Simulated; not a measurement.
# Zn3CdS4: a faulty run and its cure

The input below was meant for crystalline Zn3CdS4, with PBE, plane waves and PAW.

```yaml
crystal:
  lattice:
    - [5.51101202, 0.0, 0.0]
    - [0.0, 5.51101202, 0.0]
    - [0.0, 0.0, 5.51101202]
  atoms:
    - { symbol: Zn, position: [0.0, 2.7555, 2.7555] }
    - { symbol: Zn, position: [2.7555, 0.0, 2.7555] }
    - { symbol: Zn, position: [2.7555, 2.7555, 0.0] }
    - { symbol: Cd, position: [0.0, 0.0, 0.0] }
    - { symbol: S, position: [1.4476, 1.4476, 1.4476] }
    - { symbol: S, position: [4.0634, 4.0634, 1.4476] }
    - { symbol: S, position: [1.4476, 4.0634, 4.0634] }
    - { symbol: S, position: [4.0634, 1.4476, 4.0634] }
basis:
  ecutwfc: 420
kpoints:
  mp_grid: { grid: [4, 4, 4] }
hamiltonian:
  xc: pbe
scf:
  occupations: { method: gaussian, width: 0.1 }
  max_iter: 72
output:
  forces: true
  stress: true
  eigenvalues: true
```

Command:

```bash
dft run input.yaml --threads 2 --pin off --max-ram 4096MiB --backend cpu --events-out ev --progress --plain --runs-dir out
```

From the log (HF is the Harris–Foulkes energy, dr2 the density residual in eV):

```text
Pseudopotential: Zn, paw, valence charge 12, recommended cutoff 420 eV (normal)
Pseudopotential: Cd, paw, valence charge 20, recommended cutoff 420 eV (normal)
Pseudopotential: S, paw, valence charge 6, recommended cutoff 420 eV (normal)
Crystal: 8 atoms, lattice volume = 167.376 Å³
Basis set: ecut = 420 eV, 3239 PW (Γ), exchange–correlation on 80×80×80 points (8 copies of the dense FFT grid, shifted against one another)
Bands: 48, of which v1, the nominal top of the filled ones, is band 40 counted from 1 (39 counted from 0)
Symmetry: 6 space group operations
Space group: R3m (ITA 160), of the structure as read, at distance tolerance 5.5e-5 Å
k-points: 13 of 64 (time reversal used)
Initial density: superposition of atomic densities, corrected by the library's trained network
SCF iter   1: HF=-21801.145838 eV  Δρ=6.45e-3  dr2=1.12e-1
SCF iter   2: HF=-21801.153719 eV  Δρ=6.24e-3  dr2=1.08e-1
SCF iter   3: HF=-21801.123908 eV  Δρ=1.58e-3  dr2=1.18e-2
SCF iter   4: HF=-21801.123328 eV  Δρ=1.01e-3  dr2=2.16e-3
   ...
SCF iter   7: HF=-21801.122611 eV  Δρ=5.05e-5  dr2=9.26e-6
SCF iter   8: HF=-21801.122604 eV  Δρ=1.53e-5  dr2=4.32e-7
SCF iter   9: F=-21801.122605 eV  HF=-21801.122605 eV  Δρ=4.84e-6  dr2=3.16e-8
SCF 1 converged in 9 iterations: F = -21801.122605 eV  dr2 = 3.16e-8
SCF converged after 9 iterations
Free energy (F): -21801.122605 eV
E sigma→0 (E₀):  -21801.109642 eV
Entropy (-TS):   -0.025925 eV (-3.241 meV/atom)
Fermi energy:    6.585050 eV
--- Forces (eV/Å), atoms counted from 1 ---
  atom   1  Zn    12.30474244   -16.78853184   -16.78853184
  atom   2  Zn   -16.78853184    12.30474244   -16.78853184
  atom   3  Zn   -16.78853184   -16.78853184    12.30474244
  atom   4  Cd    20.53022090    20.53022090    20.53022090
  atom   5  S      0.18007600     0.18007600     0.18007600
  atom   6  S     -0.48623289    -0.48623289     1.53453955
  atom   7  S      1.53453955    -0.48623289    -0.48623289
  atom   8  S     -0.48623289     1.53453955    -0.48623289
--- Stress (GPa, compression-positive) ---
       42.223219       6.546490       6.546490
        6.546490      42.223219       6.546490
        6.546490       6.546490      42.223219
  P = ⅓ Tr σ = 42.2232 GPa (422.232 kbar)
```

Question: The run finished without an error. What is wrong all the same?

Answer: The fault is Cartesian positions typed as fractional ones. The positions, taken modulo the cell, no longer form the crystal. The cure is fractional positions.

Fix (which also takes the mesh and smearing and iteration limit of the reference run):

```diff
 crystal:
   atoms:
-    - { symbol: Zn, position: [0.0, 2.7555, 2.7555] }
-    - { symbol: Zn, position: [2.7555, 0.0, 2.7555] }
-    - { symbol: Zn, position: [2.7555, 2.7555, 0.0] }
+    - { symbol: Zn, position: [0.0, 0.5, 0.5] }
+    - { symbol: Zn, position: [0.5, 0.0, 0.5] }
+    - { symbol: Zn, position: [0.5, 0.5, 0.0] }
-    - { symbol: S, position: [1.4476, 1.4476, 1.4476] }
-    - { symbol: S, position: [4.0634, 4.0634, 1.4476] }
-    - { symbol: S, position: [1.4476, 4.0634, 4.0634] }
-    - { symbol: S, position: [4.0634, 1.4476, 4.0634] }
+    - { symbol: S, position: [0.26268019, 0.26268019, 0.26268019] }
+    - { symbol: S, position: [0.73731981, 0.73731981, 0.26268019] }
+    - { symbol: S, position: [0.26268019, 0.73731981, 0.73731981] }
+    - { symbol: S, position: [0.73731981, 0.26268019, 0.73731981] }
 kpoints:
-  mp_grid: { grid: [4, 4, 4] }
+  mp_grid: { grid: [6, 6, 6] }
 scf:
-  occupations: { method: gaussian, width: 0.1 }
-  max_iter: 72
+  occupations: { method: gaussian, width: 0.02 }
```

The mended run converges, with a largest force of 0.035 eV/Å, a pressure of 1.97 GPa. The faulty run's energy lay 3.10 eV per atom higher.

The mended run took 20 s on 2 threads of Arm Neoverse N1, with other jobs on the host, peak memory 0.46 GiB.